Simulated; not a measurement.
Density of states of Zr3O (R32, a = 5.655 Å, b = 5.655 Å, c = 31.160 Å, α = 90.00°, β = 90.00°, γ = 120.00°), in states per eV and primitive cell, averaged over bins of 0.5 eV. Computed with an electronic-structure code, DFT r2SCAN, scalar-relativistic, plane waves, PAW.

Settings: cutoff 500 eV, Γ-centred mesh 6×6×6 on the computed 16-atom cell, Gaussian smearing of 0.10 eV; no spin polarisation.

The cell is relaxed at this level. The states (both spins) are summed by tetrahedra on a 9×9×9 mesh at the self-consistent density. Energies are bin centres; the table starts no lower than −8 eV and ends at 6 eV, or lower where the solved bands end.

It is a metal at this level.

```tsv
E − E_F (eV)	total	Zr 4d	O 2p	Zr 5s	Zr 4p
-7.60	15.76	3.19	11.14	1.04	0.16
-7.10	16.11	2.68	12.17	0.76	0.29
-6.60	16.12	2.10	13.15	0.29	0.42
-6.10	0.00	0.00	0.00	0.00	0.00
-5.60	0.00	0.00	0.00	0.00	0.00
-5.10	0.03	0.00	0.00	0.02	0.00
-4.60	0.56	0.10	0.02	0.38	0.00
-4.10	1.12	0.24	0.06	0.72	0.02
-3.60	1.90	0.52	0.10	1.15	0.04
-3.10	3.61	1.45	0.16	1.80	0.07
-2.60	7.80	4.97	0.25	2.32	0.12
-2.10	11.82	9.33	0.28	1.83	0.16
-1.60	17.73	14.68	0.42	1.96	0.24
-1.10	15.49	13.06	0.29	1.32	0.21
-0.60	14.13	12.12	0.28	0.81	0.17
-0.10	7.58	6.78	0.11	0.27	0.06
0.40	10.66	9.68	0.14	0.35	0.06
0.90	14.47	12.76	0.17	0.59	0.07
1.40	10.13	9.07	0.19	0.35	0.04
1.90	13.15	12.00	0.50	0.23	0.03
2.40	14.17	12.85	0.64	0.22	0.03
2.90	13.26	11.75	0.68	0.27	0.02
3.40	17.31	14.89	0.89	0.57	0.04
3.90	21.09	17.59	0.98	1.07	0.07
```

The columns after the total are the main Löwdin projections on the occupied valence shells of the potentials; 2 others are left out. The rest of the total lies in those, in shells that are empty in the free atom, which aren't projected, and between the atoms.

Whether Zr3O exists in this form wasn't checked.

Cost: 1 run of about 31 core-minutes, on Intel Xeon Processor @ 2.50GHz (Skylake/Cascade Lake) (shared hosts).